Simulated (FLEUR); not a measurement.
# GaAs (P6_3mc) in FLEUR: notebook

The runs below take GaAs through equation of state, with PBEsol.

Program: FLEUR MaX-R8.1 (later development tree). These are calculated values, not measurements. Logs are shortened: lines on timing, memory, paths and dates and some standing lists are left out, and cuts for length are marked.

## 1. The crystal as given

The structure is hexagonal, space group P6_3mc (No. 186). Conventional cell: a = 3.994 Å, b = 3.994 Å, c = 6.586 Å, α = 90.00°, β = 90.00°, γ = 120.00°. Around As (site symmetry 3m) lie 4 Ga at 2.45 to 2.46 Å. Around Ga (site symmetry 3m) lie 4 As at 2.45 to 2.46 Å.

Measurements of this composition are mostly on another form, of space group No. 216.

## 2. Equation of state, PBEsol, 21.38 Å³/atom (volume scaled by 0.94)

inp.xml reads:

```xml
<?xml version="1.0" encoding="UTF-8" standalone="no"?>
<fleurInput fleurInputVersion="0.39">
   <comment>
      GaAs                                                                                                
   </comment>
   <calculationSetup>
      <cutoffs Kmax="4.71" Gmax="14.6" GmaxXC="14.6" numbands="0"/>
      <scfLoop itmax="60" minDistance="0.00001" maxIterBroyd="15" imix="Anderson" alpha="0.05" precondParam="0.0" spinf="2.0" sdNocoIR="T"/>
      <coreElectrons ctail="T" frcor="F" kcrel="0" coretail_lmax="0"/>
      <xcFunctional name="PBEs" relativisticCorrections="F"/>
      <magnetism jspins="1"/>
      <soc l_soc="F" theta="0.0" phi="0.0" spav="F"/>
      <expertModes spex="0" secvar="F"/>
      <geometryOptimization l_f="F" forcealpha="1.0" forcemix="BFGS" epsdisp="0.00001" epsforce="0.00001"/>
      <ldaU l_linMix="F" mixParam="0.05" spinf="1.0"/>
   </calculationSetup>
   <cell>
      <bzIntegration valenceElectrons="84.0" mode="hist" fermiSmearingEnergy="0.00183747">
         <kPointListSelection listName="default-1"/>
         <!-- k-points included here -->
         <xi:include xmlns:xi="http://www.w3.org/2001/XInclude" href="kpts.xml"> </xi:include>
      </bzIntegration>
      <!-- symmetry operations included here -->
      <xi:include xmlns:xi="http://www.w3.org/2001/XInclude" href="sym.xml"> </xi:include>
      <bulkLattice scale="0.9795861087">
         <bravaisMatrix>
            <row-1>    7.5467921914679321     0.0000000000000000     0.0000000000000000</row-1>
            <row-2>   -3.7733960957339661     6.5357137548517752     0.0000000000000000</row-2>
            <row-3>    0.0000000000000000     0.0000000000000000    12.4459425958111449</row-3>
         </bravaisMatrix>
      </bulkLattice>
[... 20 lines left out ...]
         <mtSphere radius="2.08" gridPoints="707" logIncrement="0.017"/>
         <atomicCutoffs lmax="9" lnonsphr="9"/>
         <electronConfig flipSpins="F">
            <coreConfig>(1s1/2) (2s1/2) (2p1/2) (2p3/2)</coreConfig>
            <valenceConfig>(3s1/2) (3p1/2) (3p3/2) (4s1/2) (3d3/2) (3d5/2) (4p1/2) (4p3/2)</valenceConfig>
            <stateOccupation state="(4p1/2)" spinUp="0.166667" spinDown="0.166667"/>
            <stateOccupation state="(4p3/2)" spinUp="0.333333" spinDown="0.333333"/>
         </electronConfig>
         <energyParameters s="4" p="4" d="3" f="4"/>
         <lo type="SCLO" l="0" n="3" eDeriv="0"/>
         <lo type="SCLO" l="1" n="3" eDeriv="0"/>
         <lo type="SCLO" l="1" n="3" eDeriv="1"/>
         <lo type="HELO" l="2" n="4" eDeriv="0"/>
         <lo type="HELO" l="2" n="4" eDeriv="1"/>
         <lo type="SCLO" l="3" n="4" eDeriv="2"/>
      </species>
   </atomSpecies>
   <atomGroups>
      <atomGroup species="Arsenic (As)">
         <relPos label="                   1">-1.000/3.000 1.000/3.000 -.1259841000</relPos>
         <relPos label="                   2">1.000/3.000 -1.000/3.000 .3740159000</relPos>
         <force calculate="T" relaxXYZ="TTT"/>
      </atomGroup>
      <atomGroup species="Gallium (Ga)">
         <relPos label="                   3">-1.000/3.000 1.000/3.000 .4999841000</relPos>
         <relPos label="                   4">1.000/3.000 -1.000/3.000 -.0000159000</relPos>
         <force calculate="T" relaxXYZ="TTT"/>
      </atomGroup>
   </atomGroups>
   <output dos="F" band="F" slice="F">
      <checks vchk="F" cdinf="F"/>
      <bandDOS minEnergy="-.5*Htr" maxEnergy="0.5*Htr" sigma="0.015" storeEVData="T"/>
      <vacuumDOS vacdos="F" integ="F" star="F" nstars="0" locx1="0.0" locy1="0.0" locx2="0.0" locy2="0.0" nstm="0" tworkf="0.0"/>
      <unfoldingBand unfoldBand="F" supercellX="1" supercellY="1" supercellZ="1"/>
      <plotting iplot="0" polar="F">
         <plot TwoD="T" vec1="  1.0  0.0  0.0" vec2="  0.0  1.0  0.0" vec3="  0.0  0.0  1.0" zero="  0.0  0.0  0.0" file="plot"/>
      </plotting>
      <chargeDensitySlicing numkpt="0" minEigenval="0.0" maxEigenval="0.0" nnne="0" pallst="F"/>
      <specialOutput eonly="F"/>
      <moessbauerParams electricFieldGradient="T" isomerShift="T" coreHyperfine="T" valenceHyperfine="T"/>
      <magneticCircularDichroism mcd="F" energyLo="-10.0" energyUp="0.0"/>
   </output>
  <!-- We include the file relax.xml here to enable relaxations (see documentation) -->
  <xi:include xmlns:xi="http://www.w3.org/2001/XInclude" href="relax.xml"> <xi:fallback/> </xi:include>
</fleurInput>
```

Potentials or basis: all-electron, FLAPW.

Started as:

```bash
$ inpgen -f crystal.txt -profile fastHighL
$ # inp.xml edited to the form shown
$ mpirun -n 4 fleur_MPI -pe_per_kpt 1
```

Standard output:

```text
Welcome to FLEUR        (www.flapw.de)
      MaX-Release 8.1          (www.max-centre.eu)

 ========== k-point set info ==========
 Selected k-point list: default-1
 k-point list type: mesh
 8 x 8 x 4
 Number of k points: 30

 ------------Calculation Setup---------------------------
 Number of MPI-tasks      :            4
 Number of PE/node        :            4
 Number of OMP-threads    :            1
 Using exactly            1  PE per kpt
 Using exactly            1  PE per kpt
 k-points in parallel     :            4
 pe's per k-point         :            1
 No of k-point loops      :            7
 Info/Warning             : your k-point parallelism is not fully load-balanced
 Using exactly            1  PE per kpt
 Using exactly            1  PE per kpt
 Eigenvalue solver        :       lapack
 Number of basis functions:         1218
 Approximate size of matrices (H+S) per k-point:         0.044 GB
 --------------------------------------------------------
 Iteration:     1   Distance:       7.14526340 me/bohr^3
 Iteration:     2   Distance:       6.58152027 me/bohr^3
 Iteration:     3   Distance:       3.66890944 me/bohr^3
 Iteration:     4   Distance:       1.02264378 me/bohr^3
 Iteration:     5   Distance:       0.86325958 me/bohr^3
 Iteration:     6   Distance:       0.17358195 me/bohr^3
 Iteration:     7   Distance:       0.10860703 me/bohr^3
 Iteration:     8   Distance:       0.06846683 me/bohr^3
 Iteration:     9   Distance:       0.00708962 me/bohr^3
 Iteration:    10   Distance:       0.00656676 me/bohr^3
 Iteration:    11   Distance:       0.00179483 me/bohr^3
 Iteration:    12   Distance:       0.00031333 me/bohr^3
 Iteration:    13   Distance:       0.00027208 me/bohr^3
 Iteration:    14   Distance:       0.00004947 me/bohr^3
 Iteration:    15   Distance:       0.00000622 me/bohr^3

 ********************************************************************
 Run finished successfully
 Stop message:
   all done
 ********************************************************************
```

Run time: 3 min. Hardware: 4 MPI ranks of Intel Xeon Platinum 8259CL at 2.50GHz (Skylake/Cascade Lake), shared host.

Results:

```yaml
Free_energy: -228693.8165 eV
Band_gap_on_the_k_mesh: 0.78 eV, direct
Valence_electrons_inside_the_program's_atomic_spheres: As 18.67; Ga 19.04 (radii As 2.08, Ga 2.08 bohr)
```

## 3. Equation of state, PBEsol, 21.83 Å³/atom (volume scaled by 0.96)

Changes to inp.xml since step 2:

```diff
@@ -24,3 +24,3 @@
       <xi:include xmlns:xi="http://www.w3.org/2001/XInclude" href="sym.xml"> </xi:include>
-      <bulkLattice scale="0.9795861087">
+      <bulkLattice scale="0.9864848297">
          <bravaisMatrix>
```

Potentials or basis: all-electron, FLAPW.

Started as:

```bash
$ inpgen -f crystal.txt -profile fastHighL
$ # inp.xml edited to the form shown
$ mpirun -n 4 fleur_MPI -pe_per_kpt 1
```

Wall time 3 min (4 MPI ranks of Intel Xeon Platinum 8259CL at 2.50GHz (Skylake/Cascade Lake), shared host).

The run converged. Its results:

* Free energy: -228693.8574 eV
* Band gap on the k mesh: 0.71 eV, direct
* Valence electrons inside the program's atomic spheres: As 18.65; Ga 19.03 (radii As 2.08, Ga 2.08 bohr)

## 4. Equation of state, PBEsol, 22.29 Å³/atom (volume scaled by 0.98)

Changes to inp.xml since step 3:

```diff
@@ -24,3 +24,3 @@
       <xi:include xmlns:xi="http://www.w3.org/2001/XInclude" href="sym.xml"> </xi:include>
-      <bulkLattice scale="0.9864848297">
+      <bulkLattice scale="0.9932883884">
          <bravaisMatrix>
```

Started as:

```bash
$ inpgen -f crystal.txt -profile fastHighL
$ # inp.xml edited to the form shown
$ mpirun -n 4 fleur_MPI -pe_per_kpt 1
```

It took 3 min on 4 MPI ranks of Intel Xeon Platinum 8259CL at 2.50GHz (Skylake/Cascade Lake), shared host.

It converged, with:

```yaml
Free_energy: -228693.8790 eV
Band_gap_on_the_k_mesh: 0.55 eV, direct
Valence_electrons_inside_the_program's_atomic_spheres: As 18.64; Ga 19.01 (radii As 2.08, Ga 2.08 bohr)
```

## 5. Equation of state, PBEsol, 22.74 Å³/atom

Changes to inp.xml since step 4:

```diff
@@ -24,3 +24,3 @@
       <xi:include xmlns:xi="http://www.w3.org/2001/XInclude" href="sym.xml"> </xi:include>
-      <bulkLattice scale="0.9932883884">
+      <bulkLattice scale="1.0000000000">
          <bravaisMatrix>
```

Started as:

```bash
$ inpgen -f crystal.txt -profile fastHighL
$ # inp.xml edited to the form shown
$ mpirun -n 4 fleur_MPI -pe_per_kpt 1
```

It took 3.1 min on 4 MPI ranks of Intel Xeon Platinum 8259CL at 2.50GHz (Skylake/Cascade Lake), shared host.

Results (log left out):

- Free energy: -228693.8834 eV
- Band gap on the k mesh: 0.40 eV, direct
- Valence electrons inside the program's atomic spheres: As 18.63; Ga 19.00 (radii As 2.08, Ga 2.08 bohr)

## 6. Equation of state, PBEsol, 23.20 Å³/atom (volume scaled by 1.02)

Changes to inp.xml since step 5:

```diff
@@ -24,3 +24,3 @@
       <xi:include xmlns:xi="http://www.w3.org/2001/XInclude" href="sym.xml"> </xi:include>
-      <bulkLattice scale="1.0000000000">
+      <bulkLattice scale="1.0066227096">
          <bravaisMatrix>
```

Potentials or basis: all-electron, FLAPW.

Started as:

```bash
$ inpgen -f crystal.txt -profile fastHighL
$ # inp.xml edited to the form shown
$ mpirun -n 4 fleur_MPI -pe_per_kpt 1
```

Wall time 3.2 min (4 MPI ranks of Intel Xeon Platinum 8259CL at 2.50GHz (Skylake/Cascade Lake), shared host).

It converged, with:

```
Free energy                                           : -228693.8724 eV
Band gap on the k mesh                                : 0.26 eV, direct
Valence electrons inside the program's atomic spheres : As 18.61; Ga 18.98 (radii As 2.08, Ga 2.08 bohr)
```

## 7. Equation of state, PBEsol, 23.65 Å³/atom (volume scaled by 1.04)

Changes to inp.xml since step 6:

```diff
@@ -24,3 +24,3 @@
       <xi:include xmlns:xi="http://www.w3.org/2001/XInclude" href="sym.xml"> </xi:include>
-      <bulkLattice scale="1.0066227096">
+      <bulkLattice scale="1.0131594038">
          <bravaisMatrix>
```

Started as:

```bash
$ inpgen -f crystal.txt -profile fastHighL
$ # inp.xml edited to the form shown
$ mpirun -n 4 fleur_MPI -pe_per_kpt 1
```

It took 3.3 min on 4 MPI ranks of Intel Xeon Platinum 8259CL at 2.50GHz (Skylake/Cascade Lake), shared host.

Results (log left out):

```
Free energy                                           : -228693.8478 eV
Band gap on the k mesh                                : 0.12 eV, direct
Valence electrons inside the program's atomic spheres : As 18.60; Ga 18.97 (radii As 2.08, Ga 2.08 bohr)
```

## 8. Equation of state, PBEsol, 24.11 Å³/atom (volume scaled by 1.06)

Changes to inp.xml since step 7:

```diff
@@ -24,3 +24,3 @@
       <xi:include xmlns:xi="http://www.w3.org/2001/XInclude" href="sym.xml"> </xi:include>
-      <bulkLattice scale="1.0131594038">
+      <bulkLattice scale="1.0196128224">
          <bravaisMatrix>
```

Started as:

```bash
$ inpgen -f crystal.txt -profile fastHighL
$ # inp.xml edited to the form shown
$ mpirun -n 4 fleur_MPI -pe_per_kpt 1
```

It took 3.5 min on 4 MPI ranks of Intel Xeon Platinum 8259CL at 2.50GHz (Skylake/Cascade Lake), shared host.

It converged, with:

| Property | Result |
| --- | --- |
| Free energy | -228693.8112 eV |
| Band gap on the k mesh | none (metal or under the smearing width) |
| Valence electrons inside the program's atomic spheres | As 18.59; Ga 18.96 (radii As 2.08, Ga 2.08 bohr) |

## 9. Equation of state, PBEsol

Potentials or basis: all-electron, FLAPW.

No new run: the results of the series are fitted here.

What came out:

```
Equilibrium volume                        : 22.64 Å³/atom
Bulk modulus at fixed shape and positions : 69 GPa
Pressure derivative of the bulk modulus   : 4.8
```

Energy against volume, from the lowest point:
| volume (Å³/atom) | energy (meV/atom) |
| --- | --- |
| 21.377 | 16.73 |
| 21.832 | 6.51 |
| 22.287 | 1.11 |
| 22.742 | 0.00 |
| 23.197 | 2.76 |
| 23.652 | 8.90 |
| 24.106 | 18.05 |

Caveat: the cell was scaled at fixed shape and fractional positions, which overstates the stiffness of a crystal with free parameters, most of all of layers and chains.
